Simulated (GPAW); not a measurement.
**LiO in GPAW: convergence with k mesh**

Input of the first run (k mesh 2 × 2 × 3); the others differ in this setting and in those tied to it:

Contents of run.py:

```python
from ase import Atoms
from ase.dft.bandgap import bandgap
from ase.io import write
from ase.units import GPa
from gpaw import GPAW, PW

atoms = Atoms(['O', 'Li'],
              cell=[[2.671606, 0.0, 0.0],
                    [0.0, 2.671606, 0.0],
                    [0.0, 0.0, 2.131882]],
              scaled_positions=[[0.458774, 0.503457, 0.486642],
                                [0.023277, 0.010338, 0.049247]],
              pbc=True)

calc = GPAW(mode=PW(800),
            xc='PBE',
            kpts={'size': (2, 2, 3), 'gamma': True},
            occupations={'name': 'fermi-dirac', 'width': 0.05},
            nbands=11,
            convergence={'density': 1e-05, 'energy': 1e-05},
            maxiter=100,
            txt='gpaw.txt')
atoms.calc = calc
energy = atoms.get_potential_energy()
forces = atoms.get_forces()
stress = atoms.get_stress()
calc.write('gs.gpw')
write('result.traj', atoms)
print(f'Energy: {energy:.6f} eV')
print('Forces (eV/A):')
print(forces.round(4))
print('Stress (GPa):', (stress / GPa).round(3))
print('Fermi level:', round(calc.get_fermi_level(), 4), 'eV')
print(f'Gap: {bandgap(calc)[0]:.4f} eV, direct: {bandgap(calc, direct=True)[0]:.4f} eV')
```

Potentials or basis: GPAW PAW data sets (gpaw-data 1.2.1), pw.

The run is started by

```sh
$ OMP_NUM_THREADS=1 python run.py
```

The cell isn't the ideal one: atoms moved at random, drawn with an rms of 0.1 Å.

The cell comes from a database or a generator and needn't be the stable form of this composition.

Hardware: 1 thread of Arm Neoverse V2, with other jobs on the host.

```tsv
k mesh	energy less the tightest run, at zero smearing (meV/atom)	pressure (GPa)	largest force (eV/Å)	SCF cycles	CPU time (s)	peak memory (GiB)
2 × 2 × 3	-27.36	2.43	0.327	10	2	0.12
3 × 3 × 4	-25.16	2.60	0.404	9	3	0.13
4 × 4 × 5	68.62	4.31	0.417	9	5.5	0.13
5 × 5 × 6	59.18	3.12	0.402	9	9	0.14
6 × 6 × 8	-23.17	1.21	0.395	9	16	0.16
8 × 8 × 9	-7.57	2.15	0.401	9	31	0.21
9 × 9 × 11	20.15	2.60	0.404	9	46	0.25
11 × 11 × 13	0.00	1.69	0.394	9	81	0.36
```

Not settled before the last step: the energy (to 1 meV/atom), the pressure (to 0.1 GPa), the largest force (to 0.005 eV/Å). Meshes of other sizes hit other points, so gaps and Fermi surfaces needn't settle smoothly. The tightest run that finished is the yardstick and may itself not be fully converged.

Caveat, for the tightest run too: an odd number of electrons without spin polarisation forces a metal; a magnetic or distorted state may lie lower.
